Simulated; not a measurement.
## Bands of YPb₃

```
Y Pb
1.0
     4.82300    0.00000    0.00000
     0.00000    4.82300    0.00000
     0.00000    0.00000    4.82300
Y Pb
1 3
Cartesian
  0.0000 0.0000 0.0000
  0.0000 2.4115 2.4115
  2.4115 0.0000 2.4115
  2.4115 2.4115 0.0000
```

Atom numbers follow the list: Y1, Pb2, Pb3, Pb4.

Conventional cell: a = 4.823 Å, b = 4.823 Å, c = 4.823 Å, α = 90.00°, β = 90.00°, γ = 90.00°. Y (atom 1) is surrounded by 12 Pb at 3.41 Å. Pb (atom 2) is surrounded by 4 Y at 3.41 Å and 8 Pb at 3.41 Å.

The cell is COD entry 1523308, as deposited and not checked against the literature; nothing was relaxed.

Spin polarisation is left out, and whether a magnetic state lies lower isn't shown here.

No spin–orbit coupling, which matters for the heavy atoms here.

These are results of DFT, PBE, all-electron LAPW, scalar-relativistic, not measurements.

The runs use a Γ-centred 8×8×8 k mesh, Fermi–Dirac smearing of 0.08 eV, basis error target 0.5 meV/atom, no spin polarisation.

Points in fractions of the reciprocal vectors of this cell: Γ (0, 0, 0), X (0, 0.5, 0), M (0.5, 0.5, 0), R (0.5, 0.5, 0.5). The path joins them by straight lines in the order Γ–X–M–Γ–R–X–R–M; legs that retrace an earlier one aren't tabulated. Energies are in eV from the Fermi level.

Problem. Metal or insulator at this level of theory?

Solution. No gap opens: metallic or semimetallic.

Problem. Tabulate bands 62 to 67, counted from the lowest band of the run, along the path.

Solution. 
```csv
k (1/Å),point,band 62,band 63,band 64,band 65,band 66,band 67
0.00,Γ,-2.84,-2.84,1.37,1.37,1.37,1.39
0.16,,-2.78,-2.55,0.34,0.84,0.84,1.38
0.33,,-2.64,-1.92,-0.72,0.31,0.31,1.39
0.49,,-2.49,-1.43,-1.22,0.03,0.03,1.36
0.65,X,-2.43,-1.69,-0.82,-0.05,-0.05,0.94
0.81,,-2.22,-2.22,-1.11,-0.38,0.73,0.85
0.98,,-2.01,-1.76,-0.85,-0.79,0.64,1.28
1.14,,-1.57,-1.31,-1.18,-0.21,0.39,0.79
1.30,M,-1.29,-1.29,-1.09,0.23,0.23,0.39
1.53,,-1.75,-1.62,-1.08,0.18,0.19,1.11
1.76,,-2.35,-1.92,-0.48,-0.29,0.56,1.23
1.99,,-2.72,-1.97,-0.34,0.45,0.84,1.48
2.22,Γ,-2.84,-2.84,1.37,1.37,1.37,1.39
2.51,,-1.91,-1.91,-0.45,-0.45,1.49,1.50
2.79,,-2.09,-2.09,-0.64,0.10,0.10,1.68
3.07,,-3.11,-3.11,-3.01,1.58,1.82,1.82
3.35,R,-3.47,-3.47,-3.47,0.88,2.15,2.15
3.58,,-3.54,-3.33,-2.97,1.38,2.06,2.07
3.81,,-3.18,-2.89,-1.31,0.42,1.03,1.67
4.04,,-2.21,-2.05,-1.50,0.46,0.46,0.66
4.27,X,-2.43,-1.69,-0.82,-0.05,-0.05,0.94
5.19,R,-3.47,-3.47,-3.47,0.88,2.15,2.15
5.36,,-3.67,-3.26,-3.26,1.19,2.06,2.21
5.52,,-3.36,-2.68,-2.68,1.55,1.77,1.77
5.68,,-2.10,-1.86,-1.86,0.86,0.86,1.56
5.85,M,-1.29,-1.29,-1.09,0.23,0.23,0.39
```

Time and hardware: the run behind this (4 atoms in its input) needed 2 min on one thread (processor not recorded). The program was a development build.
